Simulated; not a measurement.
Here is a calculation.

File input.yaml:

```yaml
crystal:
  lattice:
    - [3.8417188846, 0.0, 0.0]
    - [-1.9208594423, 3.3270261483, 0.0]
    - [0.0, 0.0, 6.33293273]
  atoms:
    - { symbol: Ga, position: [0.3333333333, 0.6666666667, 5.449e-05] }
    - { symbol: Ga, position: [0.6666666667, 0.3333333333, 0.50005449] }
    - { symbol: P, position: [0.3333333333, 0.6666666667, 0.37394551] }
    - { symbol: P, position: [0.6666666667, 0.3333333333, 0.87394551] }
kpoints:
  mp_grid: { grid: [8, 8, 4] }
scf:
  occupations: { method: fermi_dirac, width: 0.05 }
hamiltonian:
  xc: pbesol
  pseudopotentials: { kind: all_electron, lapw: { basis_error: 0.002 } }
output:
  forces: true
  stress: true
relax:
  f_tol: 0.02
  max_steps: 60
  cell: {}
```

Potentials or basis: all-electron LAPW, scalar-relativistic.

Launch:

```console
$ dft run input.yaml --threads 2 --pin off --max-ram 8192MiB --backend cpu --events-out ev --progress --plain --runs-dir out
```

Problem. Estimate the relaxed volume.

Solution. 20.09 Å³/atom.

Problem. Predict the band gap on the k mesh.

Solution. 1.29 eV.

Problem. What does it give for the space group after relaxing (to 0.05 Å)?

Solution. P6_3mc (No. 186).

Final structure:
```
Ga P
1.0
     3.83281    0.00000    0.00000
    -1.91640    3.31931    0.00000
     0.00000    0.00000    6.31790
Ga P
2 2
Direct
  0.33333 0.66667 0.00006
  0.66667 0.33333 0.50006
  0.33333 0.66667 0.37394
  0.66667 0.33333 0.87394
```

A k mesh can miss the band edges. Expect the measured gap to be larger: semilocal functionals such as PBEsol lack the derivative discontinuity.

Time and hardware: the PBEsol cell relaxation behind this (4 atoms in its input) took 46 s (wall time) on 2 threads of Arm Neoverse V2, with a peak memory of 0.4 GiB. The host was shared, and the program was a development build.
